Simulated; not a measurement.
**Polymorphs of LiH3O2**

Computed with DFT PBE, scalar-relativistic, plane waves, PAW. Settings: cutoff 420 eV, Γ-centred meshes spaced at most about 0.3 Å⁻¹ (2π included), Gaussian smearing. No spin polarisation.

Formation energies are uncorrected and refer to the elements' standard structures at the same level (H₂, O₂ as molecules).

Temperature and zero-point effects are left out. Larger cells and other orderings weren't all tried, so the list isn't exhaustive. No dispersion correction is applied, so the spacing and binding between layers, chains or molecules are poorly described (C2/m at 7.9 Å³/atom, C2/m at 9.2 Å³/atom, Pc, Amm2, Pmma and others), and this can change margins and order among such cells. Kohn–Sham gaps at this level usually fall short of measured ones. With hydrogen, zero-point motion can shift formation energies by some tens of meV/atom.

Invented guesses and database cells were relaxed alike, and ends that match in structure were merged. ΔE counts from the first row. Coordination counts O atoms around H and Li (those within 1.25 times the shortest such distance or 1.15 times the sum of covalent radii; a plus sign parts nearer from farther groups; the shortest distance is added where it is long for a bond; a slash parts the counts of unlike sites). The ends were matched against large subsets of the Crystallography Open Database and the Materials Project, so a missing match doesn't prove that a structure is unreported.

| # | reached from | type and space group | atoms | Å³/atom | coordination | ΔE (meV/atom) | gap on mesh (eV) | in databases |
| --- | --- | --- | --- | --- | --- | --- | --- | --- |
| 1 | a cell as deposited in COD | C2/m (No. 12) | 12 | 7.9 | Li 4, H 1 | 0 | 4.76 | COD |
| 2 | Eu2ZnGe3 type (C2/m) | C2/m (No. 12) | 12 | 9.2 | Li 4, H 1 | 31 | 4.26 | no match |
| 3 | a relaxed cell, shaken at random and relaxed again | Pc (No. 7) | 12 | 10.4 | Li 3, H 1 | 47 | 4.34 | no match |
| 4 | Li2TiO3 type (C2/c) | C2/c (No. 15) | 12 | 7.5 | Li 3+2, H 1/2 | 105 | 4.65 | no match |
| 5 | CsH3O2 type (Amm2) | Amm2 (No. 38) | 6 | 11.7 | Li 2, H 1 | 106 | 4.28 | no match |
| 6 | Hg2TeO3 type (Pma2), changed on relaxing | Pmma (No. 51) | 12 | 9.9 | Li 4, H 1/2 | 193 | 4.02 | no match |
| 7 | LiTi2N3 type (Cmcm) | Cmcm (No. 63) | 12 | 9.6 | Li 4, H 1/2 | 195 | 4.03 | no match |
| 8 | CsCu3O2 type (P-3m1) | P-3m1 (No. 164) | 6 | 6.6 | Li 6 from 2.3 Å, H 2 | 201 | 5.38 | no match |

The lowest: Space group C2/m (No. 12), monoclinic, a = 7.548 Å, b = 8.319 Å, c = 3.251 Å, β = 111.7°. Li is surrounded by 4 O at 1.99 Å; H on a site of symmetry 1 has 1 O at 1.02 Å; around H on a site of symmetry m lies 1 O at 0.97 Å; O on a site of symmetry 2 has 2 H at 1.02 Å and 2 Li at 1.99 Å; around O on a site of symmetry m lie 1 H at 0.97 Å, 2 H at 1.67 Å and 2 Li at 1.99 Å. Its energy over the elements is −1.307 eV/atom. It is a structure that the Crystallography Open Database (COD) lists.

```cif
data_structure
_symmetry_space_group_name_H-M 'C2/m'
_symmetry_Int_Tables_number 12
_cell_length_a 7.5479
_cell_length_b 8.3195
_cell_length_c 3.2514
_cell_angle_alpha 90.000
_cell_angle_beta 111.659
_cell_angle_gamma 90.000
_cell_volume 189.76
loop_
_atom_site_label
_atom_site_type_symbol
_atom_site_symmetry_multiplicity
_atom_site_Wyckoff_symbol
_atom_site_fract_x
_atom_site_fract_y
_atom_site_fract_z
_atom_site_occupancy
Li1 Li 4 h 0.50000 0.84619 0.50000 1
H1 H 8 j 0.61251 0.63221 0.13401 1
H2 H 4 i 0.26718 0.00000 0.65887 1
O1 O 4 g 0.50000 0.70768 0.00000 1
O2 O 4 i 0.28535 0.00000 0.37728 1
```

The second: Space group C2/m (No. 12), monoclinic, a = 7.489 Å, b = 6.498 Å, c = 5.146 Å, β = 118.6°. Li has 1 O at 1.88 Å, 3 O at 2.00–2.04 Å and 1 H at 2.19 Å; H on a site of symmetry m is surrounded by 1 O at 0.97 Å, 2 H at 1.96 Å and 1 Li at 2.19 Å; around H on a site of symmetry 1 lies 1 O at 1.02 Å; O on a site of symmetry m is surrounded by 1 H at 0.97 Å, 2 H at 1.67 Å, 1 Li at 1.88 Å and 1 Li at 2.04 Å; 1 more site not described. Counting O atoms around H and Li, the first and the second both have Li 4, H 1. Cells relaxed within their symmetry can be saddle points. Some structure types and database cells were kept out of the candidates from the start, so a known form may be missing.
